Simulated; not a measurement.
# MnRh: checking an input

System: MnRh, an experimental structure (space group Pm-3m); the cell holds 2 atoms. Source: COD entry 1539007, which need not be the ambient phase.

Method: DFT, PBE, PAW, plane waves, scalar-relativistic.

```yaml
crystal:
  lattice:
    - [3.051, 0.0, 0.0]
    - [0.0, 3.051, 0.0]
    - [0.0, 0.0, 3.051]
  atoms:
    - { symbol: Rh, position: [0.5, 0.5, 0.5], spin: 1.0 }
    - { symbol: Mn, position: [0.0, 0.0, 0.0], spin: -4.5 }
magnetization:
  spin_polarized: true
hamiltonian:
  xc: pbe
  pseudopotentials: { kind: paw }
basis:
  ecutwfc: 420
kpoints:
  mp_grid: { grid: [9, 9, 9] }
scf:
  occupations: { method: fixed }
  lower_state_search: "off"
  max_iter: 80
output:
  forces: true
  stress: true
```

Only one magnetic start was run, with no search, so the state need not be the lowest.

Launched as:
```sh
dft run input.yaml --threads 2 --pin off --max-ram 5120MiB --backend cpu --events-out ev --progress --plain --runs-dir out
```

Machine: 2 threads of Intel(R) Xeon(R) Platinum 8488C (Sapphire Rapids) (shared host).

Does the program run this input?

No, it refuses it: inconsistent input (scf.occupations.method, magnetization): a σ = 0 step fill (method: fixed, or a smearing width below the step floor) with no hard lock on the total moment puts the same N_el/2 bands in each spin channel, which gives a total moment of zero, but the starting moments sum to -3.5000 μB; make the starting moments (crystal.atoms[].spin / magnetization.per_species / magnetization.initial_magnetization) sum to zero, or set magnetization.spin_locking.lock_magnetization: hard with an even integer magnetization.initial_magnetization, or use a smearing method with a finite width, such as fermi_dirac

What has to change?

The setting at fault is “fixed occupations”: with Fermi–Dirac smearing of 0.05 eV and the automatic number of bands the same cell converges in 18 iterations, ferromagnetic, site moments Rh1 -0.51, Mn2 -3.49 μB, total -4.09 μB per cell, no gap on the k-mesh. Changes that cure it: Fermi–Dirac smearing of 0.1 eV (16 iterations, free energy shifted by -11.0 meV/atom, zero-width estimate shifted by -0.9 meV/atom, pressure -3.0 GPa against -3.2).
